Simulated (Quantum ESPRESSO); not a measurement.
A calculation with Quantum ESPRESSO 7.5 of CuTe (native input, structure typed inline):

pw.in

```
&CONTROL
  calculation = 'scf'
  prefix = 'pwscf'
  outdir = './tmp'
  pseudo_dir = './pseudo'
  tprnfor = .true.
  tstress = .true.
  disk_io = 'low'
/
&SYSTEM
  ibrav = 0
  nat = 4
  ntyp = 2
  ecutwfc = 55
  ecutrho = 440
  nbnd = 25
  occupations = 'smearing'
  smearing = 'fd'
  degauss = 0.00367493
/
&ELECTRONS
  conv_thr = 8d-10
  electron_maxstep = 120
  mixing_beta = 0.5
/
ATOMIC_SPECIES
Cu    63.5460 Cu.paw.z_11.ld1.psl.v1.0.0-low.upf
Te   127.6000 Te_pbe_v1.uspp.F.UPF
CELL_PARAMETERS angstrom
  -1.9483800000    2.0149650000   -2.6411550000
  -1.9483800000    2.0149650000    2.6411550000
   3.8967600000    4.0299300000    0.0000000000
ATOMIC_POSITIONS crystal
Cu     0.6469160600    0.4902778300    0.1762540600
Cu     0.2461906300    0.4344435700    0.7020666600
Te     0.2839500000    0.3707223900    0.2890377900
Te     0.8229433100    0.7045562000    0.8326414900
K_POINTS automatic
7 7 5 0 0 0
```

Contents of pp_density.in:

```
&INPUTPP
  prefix = 'pwscf'
  outdir = './tmp'
  filplot = 'density.dat'
  plot_num = 0
/
&PLOT
  nfile = 1
  filepp(1) = 'density.dat'
  iflag = 3
  output_format = 6
  fileout = 'density.cube'
/
```

pp_potential.in

```
&INPUTPP
  prefix = 'pwscf'
  outdir = './tmp'
  filplot = 'potential.dat'
  plot_num = 11
/
&PLOT
  nfile = 1
  filepp(1) = 'potential.dat'
  iflag = 3
  output_format = 6
  fileout = 'potential.cube'
/
```

Potentials or basis: SSSP 1.3 efficiency PBE.

The run is started by

```console
$ OMP_NUM_THREADS=1 pw.x -in pw.in > pw.out
$ OMP_NUM_THREADS=1 pp.x -in pp_density.in > pp_density.out
$ OMP_NUM_THREADS=1 pp.x -in pp_potential.in > pp_potential.out
```

The cell comes from a database or a generator and needn't be the stable form of this composition.

Write the same calculation in another form: ASE script, structure from a P1 CIF.

As run:

File run.py:

```python
import numpy as np
from ase.calculators.espresso import Espresso, EspressoProfile
from ase.io import read

atoms = read('CuTe.cif')

input_data = {
    'control': {'calculation': 'scf', 'prefix': 'pwscf', 'outdir': './tmp', 'tprnfor': True, 'tstress': True, 'disk_io': 'nowf'},
    'system': {'ecutwfc': 55.0, 'ecutrho': 440.0, 'nbnd': 25, 'occupations': 'smearing', 'smearing': 'fd', 'degauss': 0.00367493},
    'electrons': {'conv_thr': 8e-10, 'electron_maxstep': 120, 'mixing_beta': 0.5},
}
pseudopotentials = {'Cu': 'Cu.paw.z_11.ld1.psl.v1.0.0-low.upf', 'Te': 'Te_pbe_v1.uspp.F.UPF'}
profile = EspressoProfile(command='pw.x', pseudo_dir='pseudo')
dft = Espresso(profile=profile, input_data=input_data, pseudopotentials=pseudopotentials, kpts=(7, 7, 5), koffset=(0, 0, 0))
atoms.calc = dft

print(f'energy {atoms.get_potential_energy():.8f} eV')
print('forces (eV/A)')
print(np.round(atoms.get_forces(), 6))
print('stress (eV/A^3, Voigt)')
print(np.round(atoms.get_stress(), 8))
print(f'Fermi level {dft.get_fermi_level():.4f} eV')
```

Contents of CuTe.cif:

```cif
data_CuTe
_cell_length_a 3.85122945
_cell_length_b 3.85122945
_cell_length_c 5.60580719
_cell_angle_alpha 88.59913389
_cell_angle_beta 88.59913389
_cell_angle_gamma 86.59636784
_space_group_name_H-M_alt 'P1'
_space_group_name_Hall 'P 1'
_space_group_IT_number 1
loop_
_space_group_symop_operation_xyz
'x,y,z'
loop_
_atom_site_label
_atom_site_type_symbol
_atom_site_symmetry_multiplicity
_atom_site_Wyckoff_symbol
_atom_site_fract_x
_atom_site_fract_y
_atom_site_fract_z
_atom_site_occupancy
Cu1 Cu 1 a 0.6469160600 0.4902778300 0.1762540600 1
Cu2 Cu 1 a 0.2461906300 0.4344435700 0.7020666600 1
Te1 Te 1 a 0.2839500000 0.3707223900 0.2890377900 1
Te2 Te 1 a 0.8229433100 0.7045562000 0.8326414900 1
```

Potentials or basis: SSSP 1.3 efficiency PBE.

Command:

```bash
$ OMP_NUM_THREADS=1 python run.py
```

Both were run:

|  | native input, structure typed inline | ASE script, structure from a P1 CIF |
| --- | --- | --- |
| Pressure | 93.8 GPa | 93.8 GPa |
| Largest force | 60.261 eV/Å | 60.261 eV/Å |
| Band gap on the k mesh | none (metal or under the smearing width) | none (metal or under the smearing width) |

Keys that steer only the numerical path or the files written may differ.

Caveat: the pressure on the cell as given is tens of GPa; forces of over 1 eV/Å show positions far from the minimum, so gaps and moduli don't describe the material at rest.

Timing: of two timed runs behind this (PBE single point; inputs of 4 atoms), the shorter took 80 s of wall time and the longer 82 s, on one thread of AMD EPYC 9R45 (Zen 5). The hosts were shared, so the times are rough.
